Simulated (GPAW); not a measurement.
# CsCaH3 (Pm-3m) in GPAW: convergence with convergence criteria

Aim: find how far convergence criteria must go before the results for CsCaH3 settle, at LDA. This setting moves, with any that are tied to it; all else stays.

Program: GPAW 26.7.0. These are calculated values, not measurements. Logs are shortened: lines on timing, memory, paths and dates and some standing lists are left out, and cuts for length are marked. The log counts tension as positive stress, the text compression.

### Step 1. The structure

It takes space group Pm-3m (No. 221, cubic). Conventional cell: a = 4.621 Å, b = 4.621 Å, c = 4.621 Å, α = 90.00°, β = 90.00°, γ = 90.00°. Around Cs (site symmetry m-3m) lie 12 H at 3.27 Å. Ca (site symmetry m-3m) is surrounded by 6 H at 2.31 Å. H (site symmetry 4/mmm) has 2 Ca at 2.31 Å as nearest neighbours.

The cell comes from a database or a generator and needn't be the stable form of this composition.

### Step 2. With convergence criteria density=0.001 energy=0.01 eigenstates=0.0001

The input, run.py:

```python
from ase.dft.bandgap import bandgap
from ase.io import read, write
from ase.units import GPa
from gpaw import GPAW, PW

atoms = read('CsCaH3.xyz')

calc = GPAW(mode=PW(600),
            xc='LDA',
            kpts={'size': (6, 6, 6), 'gamma': True},
            occupations={'name': 'fermi-dirac', 'width': 0.05},
            nbands=23,
            convergence={'density': 0.001, 'energy': 0.01, 'eigenstates': 0.0001},
            maxiter=100,
            txt='gpaw.txt')
atoms.calc = calc
energy = atoms.get_potential_energy()
forces = atoms.get_forces()
stress = atoms.get_stress()
calc.write('gs.gpw')
write('result.traj', atoms)
print(f'Energy: {energy:.6f} eV')
print('Forces (eV/A):')
print(forces.round(4))
print('Stress (GPa):', (stress / GPa).round(3))
print('Fermi level:', round(calc.get_fermi_level(), 4), 'eV')
print(f'Gap: {bandgap(calc)[0]:.4f} eV, direct: {bandgap(calc, direct=True)[0]:.4f} eV')
```

The input, CsCaH3.xyz:

```xyz
5
Lattice="4.6211860000 0.0000000000 0.0000000000 0.0000000000 4.6211860000 0.0000000000 0.0000000000 0.0000000000 4.6211860000" Properties=species:S:1:pos:R:3 pbc="T T T"
Cs     0.0000000000      0.0000000000      0.0000000000
Ca     2.3105930000      2.3105930000      2.3105930000
H      2.3105930000      2.3105930000      0.0000000000
H      0.0000000000      2.3105930000      2.3105930000
H      2.3105930000      0.0000000000      2.3105930000
```

Potentials or basis: the program's PAW data sets (release 1.2.1) made for this functional, pw.

Run with:

```bash
OMP_NUM_THREADS=1 python run.py
```

Wall time 16 s (1 thread of Arm Neoverse V2, shared host); peak memory 0.19 GiB.

Results:

```yaml
Free_energy: -15.9801 eV
Pressure: -2.3 GPa
Band_gap_on_the_k_mesh: 2.82 eV, direct
```

### Step 3. With convergence criteria default

Edit run.py of step 2 so:

```diff
@@ -12,3 +12,2 @@
             nbands=23,
-            convergence={'density': 0.001, 'energy': 0.01, 'eigenstates': 0.0001},
             maxiter=100,
```

CsCaH3.xyz is that of step 2.

Potentials or basis: the program's PAW data sets (release 1.2.1) made for this functional, pw.

Run with:

```bash
OMP_NUM_THREADS=1 python run.py
```

Wall time 19 s (1 thread of Arm Neoverse V2, shared host); peak memory 0.19 GiB.

Results (log left out):

| Quantity | Value |
| --- | --- |
| Free energy | -15.9801 eV |
| Pressure | -2.3 GPa |
| Band gap on the k mesh | 2.82 eV, direct |

### Step 4. With convergence criteria density=1e-05 energy=1e-05

Edit run.py of step 3 so:

```diff
@@ -12,2 +12,3 @@
             nbands=23,
+            convergence={'density': 1e-05, 'energy': 1e-05},
             maxiter=100,
```

CsCaH3.xyz is that of step 3.

Run with:

```bash
OMP_NUM_THREADS=1 python run.py
```

Wall time 20 s (1 thread of Arm Neoverse V2, shared host); peak memory 0.19 GiB.

Results (log left out):

- Free energy: -15.9801 eV
- Pressure: -2.3 GPa
- Band gap on the k mesh: 2.82 eV, direct

### Step 5. With convergence criteria density=1e-05 forces=0.0001

Edit run.py of step 4 so:

```diff
@@ -12,3 +12,3 @@
             nbands=23,
-            convergence={'density': 1e-05, 'energy': 1e-05},
+            convergence={'density': 1e-05, 'forces': 0.0001},
             maxiter=100,
```

CsCaH3.xyz is that of step 4.

Run with:

```bash
OMP_NUM_THREADS=1 python run.py
```

Run time: 21 s. Hardware: 1 thread of Arm Neoverse V2, shared host; peak memory 0.19 GiB.

Results (log left out):

* Free energy: -15.9801 eV
* Pressure: -2.3 GPa
* Band gap on the k mesh: 2.82 eV, direct

### Step 6. With convergence criteria density=1e-06 energy=1e-06 eigenstates=1e-10

Edit run.py of step 5 so:

```diff
@@ -12,3 +12,3 @@
             nbands=23,
-            convergence={'density': 1e-05, 'forces': 0.0001},
+            convergence={'density': 1e-06, 'energy': 1e-06, 'eigenstates': 1e-10},
             maxiter=100,
```

CsCaH3.xyz is that of step 5.

Potentials or basis: the program's PAW data sets (release 1.2.1) made for this functional, pw.

Run with:

```bash
OMP_NUM_THREADS=1 python run.py
```

gpaw.txt:

```text
__  _  _
 | _ |_)|_||  |
 |__||  | ||/\| - 26.7.0

Input parameters:
  mode=PW(ecut=600.0),
  convergence={'density': 1e-06, 'energy': 1e-06, 'eigenstates': 1e-10},
  kpts=MonkhorstPack(size=(6, 6, 6), gamma=True),
  maxiter=100,
  nbands=23,
  occupations=Occupations(name='fermi-dirac', width=0.05),
  xc=XC(name='LDA')

Diagonalizing LCAO Hamiltonian
Converting LCAO to pw mode
    .----------.
   /|          |
  / |          |
 *  |          |
 |  |          |
 | H|   Ca     |
 |  .--H-------.
 | /    H     /
 |/          /
 Cs---------*

Atoms  # Å, Bohr magnetons
|   | symbol |        x |        y |        z |    initial magnetic moments |
|---|--------|----------|----------|----------|-----------------------------|
| 0 |     Cs | 0.000000 | 0.000000 | 0.000000 | ( 0.0000,  0.0000,  0.0000) |
| 1 |     Ca | 2.310593 | 2.310593 | 2.310593 | ( 0.0000,  0.0000,  0.0000) |
| 2 |      H | 2.310593 | 2.310593 | 0.000000 | ( 0.0000,  0.0000,  0.0000) |
| 3 |      H | 0.000000 | 2.310593 | 2.310593 | ( 0.0000,  0.0000,  0.0000) |
| 4 |      H | 2.310593 | 0.000000 | 2.310593 | ( 0.0000,  0.0000,  0.0000) |

Unit cell  # Å
| periodic |        x |        y |        z |  lengths |    angles |
|----------|----------|----------|----------|----------|-----------|
|      yes | 4.621186 | 0.000000 | 0.000000 | 4.621186 | 90.000000 |
|      yes | 0.000000 | 4.621186 | 0.000000 | 4.621186 | 90.000000 |
|      yes | 0.000000 | 0.000000 | 4.621186 | 4.621186 | 90.000000 |

Number of symmetries: 48
Symmetry operations  # r_c * U_cc + t_c -> r_c
|    | kind |            matrix            |
|----|------|------------------------------|
|  0 |  E   |  1, 0, 0,  0, 1, 0,  0, 0, 1 |
|  1 |  σ   |  1, 0, 0,  0, 1, 0,  0, 0,-1 |
|  2 |  σ   |  1, 0, 0,  0, 0, 1,  0, 1, 0 |
|  3 |  C4  |  1, 0, 0,  0, 0, 1,  0,-1, 0 |
|  4 |  C4  |  1, 0, 0,  0, 0,-1,  0, 1, 0 |
|  5 |  σ   |  1, 0, 0,  0, 0,-1,  0,-1, 0 |
|  6 |  σ   |  1, 0, 0,  0,-1, 0,  0, 0, 1 |
|  7 |  C2  |  1, 0, 0,  0,-1, 0,  0, 0,-1 |
|  8 |  σ   |  0, 1, 0,  1, 0, 0,  0, 0, 1 |
|  9 |  C2  |  0, 1, 0,  1, 0, 0,  0, 0,-1 |
[... 176 lines left out ...]
  Fermi-Dirac:
    width: 0.0500  # eV

poisson solver:
  ecut: 4800.0  # eV

xc functional:
  name: None

convergence criteria:
- Maximum integral of absolute [dens]ity change: 1e-06 electrons / valence electron
- Maximum [total energy] change in last 3 cyles: 1e-06 eV / valence electron
- Maximum integral of absolute [eigenst]ate change: 1e-10 eV^2 / valence electron
maximum number of iterations: 100

SCF iterations
|iter     | |      energy | eigst |  dens |
|---------|-|-------------|-------|-------|
|iter:   1| |  -17.923646 | +0.04 |       |
|iter:   2| |  -17.649182 | -1.82 | -0.91 |
|iter:   3| |  -15.997752 | -1.46 | -0.94 |
|iter:   4| |  -15.978644 | -3.13 | -1.70 |
|iter:   5| |  -15.979694 | -4.39 | -2.08 |
|iter:   6| |  -15.980060 | -4.91 | -2.43 |
|iter:   7| |  -15.980061 | -6.53 | -3.63 |
|iter:   8| |  -15.980061c| -7.85 | -4.10 |
|iter:   9| |  -15.980061c| -9.45 | -5.24 |
|iter:  10| |  -15.980061c|-10.59c| -5.94 |
|iter:  11| |  -15.980061c|-11.18c| -6.69c|

Converged in 11 steps
Energy contributions relative to reference atoms: (reference = -230137.064995)

Energy contributions:
  Kinetic:           8.693428
  Coulomb:          -7.546089
  Zero:             -0.614449
  External:          0.000000
  Xc:              -16.512952
  Entropy:          -0.000000
  Spinorbit:         0.000000
  ----------------------------
  Free energy:     -15.980061
  Extrapolated:    -15.980061

dipole moment: (-28.303165, -28.303165, -28.303165)  # |e|*Ang

Fermi level: 3.164
Eigenvalues  # (at kpt = [0.000, 0.000, 0.000])
| band index |      eig [eV] | occ [0-2] |
|------------|---------------|-----------|
|          0 |       -36.864 |     2.000 |
|        ... |               |           |
|          3 |       -18.144 |     2.000 |
|          4 |       -18.144 |     2.000 |
|          5 |        -5.111 |     2.000 |
|          6 |        -5.111 |     2.000 |
|          7 |        -5.111 |     2.000 |
|          8 |        -1.047 |     2.000 |
[... 8 lines left out ...]
|         17 |         8.897 |     0.000 |
|         18 |         8.897 |     0.000 |
|        ... |               |           |
|         22 |        10.909 |     0.000 |

Gap: 2.821 eV
Transition (v -> c):
  (s=0, k=16, n=10, [0.50, 0.50, 0.00]) -> (s=0, k=16, n=11, [0.50, 0.50, 0.00])
No difference between direct/indirect transitions

Forces  # eV/Ang
|        x |        y |       z |
|----------|----------|---------|
| -0.00000 |  0.00000 | 0.00000 |  # Cs   0
|  0.00000 |  0.00000 | 0.00000 |  # Ca   1
| -0.00000 | -0.00000 | 0.00000 |  # H    2
|  0.00000 | -0.00000 | 0.00000 |  # H    3
|  0.00000 |  0.00000 | 0.00000 |  # H    4

Stress tensor  # eV/Ang^3
|        x |        y |        z |
|----------|----------|----------|
| 0.014385 | 0.000000 | 0.000000 |
| 0.000000 | 0.014385 | 0.000000 |
| 0.000000 | 0.000000 | 0.014385 |

# Writing to gs.gpw (mode='')
```

It took 24 s on 1 thread of Arm Neoverse V2, shared host; peak memory 0.19 GiB.

What came out:

```
Free energy            : -15.9801 eV
Pressure               : -2.3 GPa
Band gap on the k mesh : 2.82 eV, direct
```

### Step 7. The series at a glance

```csv
convergence criteria,"energy less the tightest run, at zero smearing (meV/atom)",SCF cycles,CPU time (s),peak memory (GiB)
density=0.001 energy=0.01 eigenstates=0.0001,0.00,7,16,0.19
default,0.00,8,19,0.19
density=1e-05 energy=1e-05,0.00,9,20,0.19
density=1e-05 forces=0.0001,0.00,10,21,0.19
density=1e-06 energy=1e-06 eigenstates=1e-10,0.00,11,24,0.19
```

Against the tightest run, the energy stays within 1 meV/atom from density=0.001 energy=0.01 eigenstates=0.0001 on. The tightest run that finished is the yardstick and may itself not be fully converged.

Caveats: spin-orbit coupling is left out, which moves the levels of the heavy elements.
